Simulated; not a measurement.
Input and command of a calculation (plane waves; scalar-relativistic PAW potentials unless the input names others):

```yaml
crystal:
  lattice:
    - [-2.70465, -2.70465, 0.0]
    - [2.70465, -2.70465, 0.0]
    - [0.0, 0.0, 12.3186]
  atoms:
    - { symbol: Zn, position: [0.0, 0.0, 0.8233433588] }
    - { symbol: Zn, position: [0.5, 0.5, 0.1646686718] }
    - { symbol: Zn, position: [0.0, 0.0, 0.3842269008] }
    - { symbol: Zn, position: [0.5, 0.5, 0.6037851298] }
    - { symbol: S, position: [0.5, 0.0, 0.2744477863] }
    - { symbol: S, position: [0.0, 0.5, 0.4940060153] }
    - { symbol: S, position: [0.5, 0.0, 0.7135642443] }
    - { symbol: S, position: [0.0, 0.5, 0.0548895573] }
basis:
  ecutwfc: 420
kpoints:
  mp_grid: { grid: [7, 7, 3] }
hamiltonian:
  xc: pbesol
  hubbard: { sites: [{ species: Zn, l: f, u_eff: 4.0 }] }
scf:
  occupations: { method: gaussian, width: 0.05 }
  max_iter: 75
output:
  forces: true
  eigenvalues: true
  stress: true
```

```bash
dft run input.yaml --threads 2 --pin off --max-ram 5120MiB --backend cpu --events-out ev --progress --plain --runs-dir out
```

**Question.** What will the program do with this input?

**Answer.** The program refuses it, because of a U on a shell that isn't there (hamiltonian.hubbard: not typed → {"sites": [{"species": "Zn", "l": "f", "u_eff": 4.0}]}). Without that key it is accepted.

Abridged log:
```
Error: inconsistent input (hamiltonian.hubbard.sites[].l, hamiltonian.hubbard.sites[].shell): the file of Zn doesn't list 4f, and it can't be added: PBE doesn't bind the shell 4f of the free atom, whose level lies at +1.11 eV. Type an atom or ion with it (hamiltonian.pseudopotentials.projection_atoms), take another file or name another shell
```